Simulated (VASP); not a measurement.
Input of a VASP 6.6.1 run:

INCAR

```
SYSTEM = HgS
ALGO = Normal
EDIFF = 1E-7
EDIFFG = -0.005
ENCUT = 600
GGA = PE
IBRION = 2
ISIF = 3
ISMEAR = 0
IVDW = 12
KPAR = 2
LASPH = .True.
LCHARG = .False.
LREAL = .False.
LWAVE = .False.
NELM = 80
NSW = 90
PREC = Accurate
SIGMA = 0.03
```

The input KPOINTS:

```
k-points
0
Gamma
  9 9 3
  0 0 0
```

POSCAR

```
HgS                                     
1.0
    4.1633046923     -0.0000000000      0.0000000000
   -2.0816523461      3.6055276272     -0.0000000000
    0.0000000000      0.0000000000      9.5166968643
  Hg              S             
     3     3
Direct
     0.7105422172023523    0.0000000000000000    0.6666666667000030
     0.0000000000000000    0.7105422172023523    0.3333333332999970
     0.2894577827976476    0.2894577827976476    0.0000000000000000
     0.5010182565488214    0.0000000000000000    0.1666666667000030
     0.0000000000000000    0.5010182565488215    0.8333333332999970
     0.4989817434511786    0.4989817434511783    0.5000000000000000
```

Potentials or basis: VASP PAW PBE potentials, release 64 (Hg, S).

Launch:

```sh
$ cat potpaw_PBE.64/Hg/POTCAR potpaw_PBE.64/S/POTCAR > POTCAR
$ mpirun -np 2 vasp_std > vasp.out
```

Question: What does it give for the relaxed volume?

Answer: 23.82 Å³/atom.

Question: What does it give for the band gap on the k mesh?

Answer: 1.22 eV, indirect (least direct gap 1.25 eV).

Question: Estimate the dispersion energy per atom.

Answer: -0.343 eV.

Question: What does it give for the relaxed cell?

Answer: a = 4.164 Å, b = 4.164 Å, c = 9.518 Å, α = 90.00°, β = 90.00°, γ = 120.00°.

Final structure:
```xyz
6
Lattice="4.1643 0.0000 0.0000 -2.0821 3.6064 0.0000 0.0000 0.0000 9.5176" Properties=species:S:1:pos:R:3 pbc="T T T"
Hg    0.8767    3.6064    6.3451
Hg   -1.4794    2.5624    3.1725
Hg    0.6027    1.0439    0.0000
S     2.0865    0.0000    1.5863
S    -1.0432    1.8069    7.9313
S     1.0389    1.7994    4.7588
```

Caveat: spin-orbit coupling is left out, which moves the levels of the heavy elements; an odd mesh through Γ misses points on the zone boundary, where band edges often lie.

Run time: the PBE+D3(BJ) cell relaxation behind this (6 atoms in its input) needed 94 s of wall time on 2 MPI ranks of Intel Xeon 6975P-C (Granite Rapids). The host was shared with other jobs.
